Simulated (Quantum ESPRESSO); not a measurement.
# Cr2C (P-3m1) in Quantum ESPRESSO: equation of state

How stiff is Cr2C in PBEsol, and what volume does it want? The cell is scaled to several volumes.

Everything below comes from runs of Quantum ESPRESSO 7.5. Logs are shortened: lines on timing, memory, paths and dates and some standing lists are left out, and cuts for length are marked.

## Step 1: The crystal as given

The structure is trigonal, space group P-3m1 (No. 164). Conventional cell: a = 2.816 Å, b = 2.816 Å, c = 4.231 Å, α = 90.00°, β = 90.00°, γ = 120.00°. Cr (site symmetry 3m) is surrounded by 3 C at 1.95 Å. C (site symmetry -3m) is surrounded by 6 Cr at 1.95 Å.

The cell comes from a database or a generator and needn't be the stable form of this composition.

## Step 2: Single point, PBEsol, collinear spin, ferromagnetic start, 9.10 Å³/atom

pw.in reads:

```
&CONTROL
  calculation = 'scf'
  prefix = 'pwscf'
  outdir = './tmp'
  pseudo_dir = './pseudo'
  tprnfor = .true.
  tstress = .true.
  disk_io = 'nowf'
/
&SYSTEM
  ibrav = 0
  nat = 3
  ntyp = 2
  ecutwfc = 45
  ecutrho = 360
  nbnd = 27
  occupations = 'smearing'
  smearing = 'fd'
  degauss = 0.00367493
  nspin = 2
  starting_magnetization(1) = 0.2143
  starting_magnetization(2) = 0
/
&ELECTRONS
  conv_thr = 6d-10
  electron_maxstep = 120
  mixing_beta = 0.3
/
ATOMIC_SPECIES
Cr    51.9961 cr_pbesol_v1.5.uspp.F.UPF
C     12.0110 c_pbesol_v1.2.uspp.F.UPF
CELL_PARAMETERS angstrom
   2.7580601325    0.0000000000    0.0000000000
  -1.3790300662    2.3885501399    0.0000000000
   0.0000000000    0.0000000000    4.1445465114
ATOMIC_POSITIONS crystal
Cr     0.3333333333    0.6666666667    0.7532927000
Cr     0.6666666667    0.3333333333    0.2467073000
C      0.0000000000    0.0000000000    0.5000000000
K_POINTS automatic
11 11 6 0 0 0
```

Potentials or basis: GBRV 1.5 PBEsol.

Launch:

```bash
$ OMP_NUM_THREADS=1 mpirun -n 2 pw.x -nk 2 -in pw.in > pw.out
```

pw.out:

```text
This program is part of the open-source Quantum ESPRESSO suite
     for quantum simulation of materials; please cite
[... 13 lines left out ...]
     --------------------
     sticks:   dense  smooth     PW     G-vecs:    dense   smooth      PW
     Sum         673     337    109                21287     7485    1375

     Using Slab Decomposition

     bravais-lattice index     =            0
     lattice parameter (alat)  =       5.2120  a.u.
     unit-cell volume          =     184.2518 (a.u.)^3
     number of atoms/cell      =            3
     number of atomic types    =            2
     number of electrons       =        32.00
     number of Kohn-Sham states=           27
     kinetic-energy cutoff     =      45.0000  Ry
     charge density cutoff     =     360.0000  Ry
     scf convergence threshold =      6.0E-10
     mixing beta               =       0.3000
     number of iterations used =            8  plain     mixing
     Exchange-correlation= SLA  PW   PSX  PSC
                           (   1   4  10   8   0   0   0)

     celldm(1)=   5.211978  celldm(2)=   0.000000  celldm(3)=   0.000000
     celldm(4)=   0.000000  celldm(5)=   0.000000  celldm(6)=   0.000000

     crystal axes: (cart. coord. in units of alat)
               a(1) = (   1.000000   0.000000   0.000000 )
               a(2) = (  -0.500000   0.866025   0.000000 )
               a(3) = (   0.000000   0.000000   1.502703 )

     reciprocal axes: (cart. coord. in units 2 pi/alat)
               b(1) = (  1.000000  0.577350 -0.000000 )
               b(2) = (  0.000000  1.154701  0.000000 )
               b(3) = (  0.000000 -0.000000  0.665467 )

     PseudoPot. # 1 for Cr read from file:
     cr_pbesol_v1.5.uspp.F.UPF
     Pseudo is Ultrasoft + core correction, Zval = 14.0
     Generated by new atomic code, or converted to UPF format
     Using radial grid of  857 points,  6 beta functions with:
                l(1) =   0
                l(2) =   0
                l(3) =   1
                l(4) =   1
                l(5) =   2
                l(6) =   2
     Q(r) pseudized with  8 coefficients,  rinner =    0.950   0.950   0.950
                                                       0.950   0.950

     PseudoPot. # 2 for C  read from file:
     c_pbesol_v1.2.uspp.F.UPF
     Pseudo is Ultrasoft + core correction, Zval =  4.0
     Generated by new atomic code, or converted to UPF format
     Using radial grid of  721 points,  4 beta functions with:
                l(1) =   0
                l(2) =   0
                l(3) =   1
                l(4) =   1
     Q(r) pseudized with  8 coefficients,  rinner =    1.100   1.100   1.100

     atomic species   valence    mass     pseudopotential
     Cr               14.00    51.99610     Cr( 1.00)
     C                 4.00    12.01100     C ( 1.00)

     Starting magnetic structure
     atomic species   magnetization
     Cr              0.214
     C               0.000

     12 Sym. Ops., with inversion, found

   Cartesian axes

     site n.     atom                  positions (alat units)
         1        Cr     tau(   1) = (  -0.0000000   0.5773503   1.1319755  )
         2        Cr     tau(   2) = (   0.5000000   0.2886751   0.3707279  )
         3        C      tau(   3) = (   0.0000000   0.0000000   0.7513517  )

     number of k points=    84  Fermi-Dirac smearing, width (Ry)=  0.0037
                       cart. coord. in units 2pi/alat
        k(    1) = (   0.0000000   0.0000000   0.0000000), wk =   0.0013774
        k(    2) = (   0.0000000   0.0000000   0.1109112), wk =   0.0027548
        k(    3) = (   0.0000000   0.0000000   0.2218224), wk =   0.0027548
        k(    4) = (   0.0000000   0.0000000  -0.3327336), wk =   0.0013774
        k(    5) = (   0.0000000   0.1049728   0.0000000), wk =   0.0082645
        k(    6) = (   0.0000000   0.1049728   0.1109112), wk =   0.0082645
[... 76 lines left out ...]
        k(   83) = (  -0.1818182   0.5248639  -0.1109112), wk =   0.0165289
        k(   84) = (  -0.1818182   0.5248639  -0.2218224), wk =   0.0165289

     Dense  grid:    21287 G-vectors     FFT dimensions: (  32,  32,  48)

     Smooth grid:     7485 G-vectors     FFT dimensions: (  24,  24,  36)

     Check: negative core charge=   -0.000011
     Generating pointlists ...
     new r_m :   0.2853 (alat units)  1.4867 (a.u.) for type    1
     new r_m :   0.2853 (alat units)  1.4867 (a.u.) for type    2

     Initial potential from superposition of free atoms

     starting charge      29.9999, renormalised to      32.0000

     negative rho (up, down):  9.050E-04 5.703E-04
     Starting wfcs are   24 randomized atomic wfcs +    3 random wfcs

     Self-consistent Calculation

     iteration #  1     ecut=    45.00 Ry     beta= 0.30
     Davidson diagonalization with overlap
     ethr =  1.00E-02,  avg # of iterations =  5.5

     negative rho (up, down):  1.549E-03 1.923E-03

     total energy              =    -361.21016358 Ry
     estimated scf accuracy    <       5.39287070 Ry

     total magnetization       =     1.52 Bohr mag/cell
     absolute magnetization    =     1.65 Bohr mag/cell

     iteration #  2     ecut=    45.00 Ry     beta= 0.30
     Davidson diagonalization with overlap
     ethr =  1.00E-02,  avg # of iterations =  2.0

     negative rho (up, down):  8.146E-04 2.229E-03

     total energy              =    -362.16855324 Ry
     estimated scf accuracy    <       0.28936832 Ry

     total magnetization       =     2.00 Bohr mag/cell
     absolute magnetization    =     2.33 Bohr mag/cell

     iteration #  3     ecut=    45.00 Ry     beta= 0.30
     Davidson diagonalization with overlap
     ethr =  9.04E-04,  avg # of iterations =  1.8

     negative rho (up, down):  2.147E-04 2.525E-03

     total energy              =    -362.23170402 Ry
     estimated scf accuracy    <       0.06368414 Ry

     total magnetization       =     1.74 Bohr mag/cell
     absolute magnetization    =     2.03 Bohr mag/cell

     iteration #  4     ecut=    45.00 Ry     beta= 0.30
     Davidson diagonalization with overlap
     ethr =  1.99E-04,  avg # of iterations =  1.9

     negative rho (up, down):  0.000E+00 2.673E-03

     total energy              =    -362.25604807 Ry
     estimated scf accuracy    <       0.03076650 Ry

     total magnetization       =     1.45 Bohr mag/cell
     absolute magnetization    =     1.73 Bohr mag/cell

     iteration #  5     ecut=    45.00 Ry     beta= 0.30
     Davidson diagonalization with overlap
     ethr =  9.61E-05,  avg # of iterations =  1.6

     negative rho (up, down):  0.000E+00 2.162E-03

     total energy              =    -362.27106005 Ry
     estimated scf accuracy    <       0.00704057 Ry

     total magnetization       =     0.70 Bohr mag/cell
     absolute magnetization    =     0.92 Bohr mag/cell

     iteration #  6     ecut=    45.00 Ry     beta= 0.30
     Davidson diagonalization with overlap
     ethr =  2.20E-05,  avg # of iterations =  2.4

     negative rho (up, down):  1.559E-04 1.821E-03

     total energy              =    -362.27671438 Ry
     estimated scf accuracy    <       0.00600496 Ry

     total magnetization       =     0.26 Bohr mag/cell
     absolute magnetization    =     0.40 Bohr mag/cell

     iteration #  7     ecut=    45.00 Ry     beta= 0.30
     Davidson diagonalization with overlap
     ethr =  1.88E-05,  avg # of iterations =  1.3

     negative rho (up, down):  6.989E-04 1.444E-03

     total energy              =    -362.27775170 Ry
     estimated scf accuracy    <       0.00135095 Ry

     total magnetization       =     0.12 Bohr mag/cell
     absolute magnetization    =     0.23 Bohr mag/cell

     iteration #  8     ecut=    45.00 Ry     beta= 0.30
     Davidson diagonalization with overlap
     ethr =  4.22E-06,  avg # of iterations =  1.7

     negative rho (up, down):  1.054E-03 1.103E-03

     total energy              =    -362.27777814 Ry
     estimated scf accuracy    <       0.00087596 Ry

     total magnetization       =     0.13 Bohr mag/cell
     absolute magnetization    =     0.20 Bohr mag/cell

     iteration #  9     ecut=    45.00 Ry     beta= 0.30
     Davidson diagonalization with overlap
     ethr =  2.74E-06,  avg # of iterations =  1.7

     negative rho (up, down):  1.060E-03 1.092E-03

     total energy              =    -362.27833351 Ry
     estimated scf accuracy    <       0.00002065 Ry

     total magnetization       =     0.01 Bohr mag/cell
     absolute magnetization    =     0.03 Bohr mag/cell

     iteration # 10     ecut=    45.00 Ry     beta= 0.30
     Davidson diagonalization with overlap
     ethr =  6.45E-08,  avg # of iterations =  2.2

     negative rho (up, down):  1.070E-03 1.079E-03

     total energy              =    -362.27834455 Ry
     estimated scf accuracy    <       0.00000597 Ry

     total magnetization       =     0.01 Bohr mag/cell
     absolute magnetization    =     0.02 Bohr mag/cell

     iteration # 11     ecut=    45.00 Ry     beta= 0.30
     Davidson diagonalization with overlap
     ethr =  1.87E-08,  avg # of iterations =  2.0

     negative rho (up, down):  1.078E-03 1.070E-03

     total energy              =    -362.27834887 Ry
     estimated scf accuracy    <       0.00000084 Ry

     total magnetization       =     0.00 Bohr mag/cell
     absolute magnetization    =     0.01 Bohr mag/cell

     iteration # 12     ecut=    45.00 Ry     beta= 0.30
     Davidson diagonalization with overlap
     ethr =  2.61E-09,  avg # of iterations =  2.0

     negative rho (up, down):  1.071E-03 1.076E-03

     total energy              =    -362.27834961 Ry
     estimated scf accuracy    <       0.00000012 Ry

     total magnetization       =    -0.00 Bohr mag/cell
     absolute magnetization    =     0.00 Bohr mag/cell

     iteration # 13     ecut=    45.00 Ry     beta= 0.30
     Davidson diagonalization with overlap
     ethr =  3.70E-10,  avg # of iterations =  2.0

     negative rho (up, down):  1.076E-03 1.071E-03

     total energy              =    -362.27834955 Ry
     estimated scf accuracy    <       0.00000004 Ry

     total magnetization       =     0.00 Bohr mag/cell
     absolute magnetization    =     0.00 Bohr mag/cell

     iteration # 14     ecut=    45.00 Ry     beta= 0.30
     Davidson diagonalization with overlap
     ethr =  1.21E-10,  avg # of iterations =  2.3

     negative rho (up, down):  1.074E-03 1.074E-03

     total energy              =    -362.27834970 Ry
     estimated scf accuracy    <       0.00000003 Ry

     total magnetization       =    -0.00 Bohr mag/cell
     absolute magnetization    =     0.00 Bohr mag/cell

     iteration # 15     ecut=    45.00 Ry     beta= 0.30
     Davidson diagonalization with overlap
     ethr =  8.02E-11,  avg # of iterations =  1.9

     negative rho (up, down):  1.074E-03 1.074E-03

     total energy              =    -362.27834972 Ry
     estimated scf accuracy    <          1.1E-09 Ry

     total magnetization       =    -0.00 Bohr mag/cell
     absolute magnetization    =     0.00 Bohr mag/cell

     iteration # 16     ecut=    45.00 Ry     beta= 0.30
     Davidson diagonalization with overlap
     ethr =  3.36E-12,  avg # of iterations =  2.3

     negative rho (up, down):  1.074E-03 1.074E-03

     Magnetic moment per site  (integrated on atomic sphere of radius R)
     atom   1 (R=0.285)  charge= 10.7655  magn= -0.0000
     atom   2 (R=0.285)  charge= 10.7655  magn= -0.0000
     atom   3 (R=0.285)  charge=  3.0695  magn= -0.0000

     End of self-consistent calculation

     Number of k-points >= 100: set verbosity='high' to print the bands.

     the Fermi energy is    19.4241 ev

!    total energy              =    -362.27834973 Ry
     estimated scf accuracy    <          9.1E-11 Ry
     smearing contrib. (-TS)   =      -0.00109475 Ry
     internal energy E=F+TS    =    -362.27725498 Ry

     The total energy is F=E-TS. E is the sum of the following terms:
     one-electron contribution =    -115.84216502 Ry
     hartree contribution      =      77.37572972 Ry
     xc contribution           =     -48.27025923 Ry
     ewald contribution        =    -275.54056045 Ry

     total magnetization       =     0.00 Bohr mag/cell
     absolute magnetization    =     0.00 Bohr mag/cell

     convergence has been achieved in  16 iterations

     negative rho (up, down):  1.074E-03 1.074E-03

     Forces acting on atoms (cartesian axes, Ry/au):

     atom    1 type  1   force =     0.00000000    0.00000000    0.01819503
     atom    2 type  1   force =    -0.00000000    0.00000000   -0.01819503
     atom    3 type  2   force =     0.00000000    0.00000000    0.00000000

     Total force =     0.025732     Total SCF correction =     0.000035

     Computing stress (Cartesian axis) and pressure

     negative rho (up, down):  1.074E-03 1.074E-03
          total   stress  (Ry/bohr**3)                   (kbar)     P=      152.62
   0.00101358  -0.00000000   0.00000000          149.10       -0.00        0.00
  -0.00000000   0.00101358   0.00000000           -0.00      149.10        0.00
   0.00000000   0.00000000   0.00108538            0.00        0.00      159.67

=------------------------------------------------------------------------------=
   JOB DONE.
=------------------------------------------------------------------------------=
```

It took 58 s on 2 MPI ranks of Arm Neoverse V1, shared host; peak memory 0.24 GiB.

What came out:

```yaml
Free_energy: -4929.0481 eV
Pressure: 15.3 GPa
Largest_force: 0.468 eV/Å
Band_gap_on_the_k_mesh: none (metal or under the smearing width)
Net_moment: 0.00 μB per cell
Absolute_moment: 0.00 μB per cell
Valence_electrons_inside_the_program's_atomic_spheres: Cr 10.77; C 3.07
```

Caveat: the starting moments collapsed, and a magnetic state may lie lower.

## Step 3: Single point, PBEsol, collinear spin, ferromagnetic start, 9.29 Å³/atom

pw.in: that of step 2 with these lines changed.

```diff
@@ -32,5 +32,5 @@
 CELL_PARAMETERS angstrom
-   2.7580601325    0.0000000000    0.0000000000
-  -1.3790300662    2.3885501399    0.0000000000
-   0.0000000000    0.0000000000    4.1445465114
+   2.7774837311    0.0000000000    0.0000000000
+  -1.3887418656    2.4053714697    0.0000000000
+   0.0000000000    0.0000000000    4.1737344203
 ATOMIC_POSITIONS crystal
```

Potentials or basis: GBRV 1.5 PBEsol.

Launch:

```bash
$ OMP_NUM_THREADS=1 mpirun -n 2 pw.x -nk 2 -in pw.in > pw.out
```

Wall time 59 s (2 MPI ranks of Arm Neoverse V1, shared host); peak memory 0.24 GiB.

Results (log left out):

| Property | Result |
| --- | --- |
| Free energy | -4929.0902 eV |
| Pressure | 7.7 GPa |
| Largest force | 0.227 eV/Å |
| Band gap on the k mesh | none (metal or under the smearing width) |
| Net moment | 0.00 μB per cell |
| Absolute moment | 0.00 μB per cell |
| Valence electrons inside the program's atomic spheres | Cr 10.80; C 3.08 |

Caveat: the starting moments collapsed, and a magnetic state may lie lower.

(Part 1 of 2 ends here.)
